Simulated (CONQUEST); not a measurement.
**LiPb under changes of volume**

One of the cells (22.213 Å³/atom); the others are scaled copies at fixed shape and fractional positions:

```
Pb Li
1.0
     4.98700    0.00000    0.00000
     0.00000    6.18800    0.00000
     0.00000    0.00000    8.63774
Pb Li
6 6
Cartesian
  0.0000 0.0000 0.0000
  0.0000 2.0627 2.8792
  0.0000 4.1253 5.7585
  2.4935 0.0000 4.3189
  2.4935 2.0627 7.1981
  2.4935 4.1253 1.4396
  0.0000 1.0313 5.7585
  0.0000 3.0940 0.0000
  0.0000 5.1567 2.8792
  2.4935 1.0313 1.4396
  2.4935 3.0940 4.3189
  2.4935 5.1567 7.1981
```

```yaml
Program: CONQUEST 1.3
Functional: PBE
Potentials_or_basis: PseudoDojo NC PBE, DZP, grid of 48 × 60 × 96 points
k_mesh: 6 × 5 × 3
Occupations: fermi-dirac, width 0.05 eV
Spin: no spin polarisation
```

```tsv
volume (Å³/atom)	energy over the lowest point (meV/atom)	pressure (GPa)
20.880	26.77	4.0
21.325	16.96	3.0
21.769	?	?
22.213	4.55	1.5
22.657	1.38	0.8
23.102	0.00	0.2
23.546	0.25	-0.4
```

**Question.** What does the run at 21.769 Å³/atom give?

**Answer.** Energy over the lowest point 9.67 meV/atom; pressure 2.2 GPa.

Worked out: A Birch-Murnaghan fit of order 3 (a polynomial in V^(-2/3)) to the other rows has its minimum at 23.25 Å³/atom with B0 = V·E''(V) = 29 GPa and B' = 4.5 at fixed shape and positions, which overstates the stiffness. It gives 9.65 meV/atom at 21.769 Å³/atom, against the run's 9.67, and -dE/dV = 2.2 GPa, against 2.2.

Energies are extrapolated to zero smearing.

Caveats: the basis of atomic orbitals isn't converged, which shifts pressures, moduli and gaps.

Timing: 7 timed runs behind this (PBE equation of state) took 2.1 to 2.5 min of wall time each (median 2.3 min), on one thread of Intel Xeon at 2.6 GHz (Ice Lake). Launch command: `OMP_NUM_THREADS=1 Conquest`. The hosts were shared, so the times are rough.
